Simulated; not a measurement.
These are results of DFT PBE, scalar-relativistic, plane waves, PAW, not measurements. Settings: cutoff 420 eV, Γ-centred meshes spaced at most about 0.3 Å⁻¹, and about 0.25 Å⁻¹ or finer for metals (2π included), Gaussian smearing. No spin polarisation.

These are static total energies at zero pressure.

Two relaxed structures of HRh:

1.

Space group P4/mmm (No. 123). a = 2.749 Å, b = 2.749 Å, c = 6.829 Å, α = 90.00°, β = 90.00°, γ = 90.00°
| atom | site | symmetry | x | y | z |
| --- | --- | --- | --- | --- | --- |
| H | 2h | 4mm | 0.5000 | 0.5000 | 0.7677 |
| H | 1c | 4/mmm | 0.5000 | 0.5000 | 0.0000 |
| Rh | 2g | 4mm | 0.0000 | 0.0000 | 0.8017 |
| Rh | 1d | 4/mmm | 0.5000 | 0.5000 | 0.5000 |

2.

Space group Cmcm (No. 63). a = 2.778 Å, b = 8.969 Å, c = 2.739 Å, α = 90.00°, β = 90.00°, γ = 90.00°
| atom | site | symmetry | x | y | z |
| --- | --- | --- | --- | --- | --- |
| H | 4c | m2m | 0.0000 | 0.1282 | 0.2500 |
| Rh | 4c | m2m | 0.0000 | 0.3668 | 0.2500 |

Question: Which would you expect to be lower, and how large is the difference?

Answer: Cell 2 is lower, by 174 meV/atom. Cell 1 has space group P4/mmm (No. 123), 8.6 Å³/atom and no gap on its mesh; cell 2 has space group Cmcm (No. 63), 8.5 Å³/atom and no gap. Counting H atoms around Rh (those within 1.25 times the shortest such distance or 1.15 times the sum of covalent radii; a plus sign parts nearer from farther groups; a slash parts the counts of unlike sites), cell 1 has Rh 2/4+4 and cell 2 has Rh 4+1. Even the lower one lies +0.12 eV/atom against the reference forms of the elements (uncorrected), a margin that errors in the energy of the gaseous reference can exceed. Both come from invented guesses. The lowest form computed isn't among them: it has the rock salt type, space group Fm-3m (No. 225), 8.2 Å³/atom, is reached from a Materials Project cell and lies 61 meV/atom below the best shown.

With hydrogen, zero-point motion can shift such differences by 10 meV/atom or more. Cells relaxed within their symmetry can be saddle points. Some candidate types were left out of the draw beforehand, so a known form may be missing.
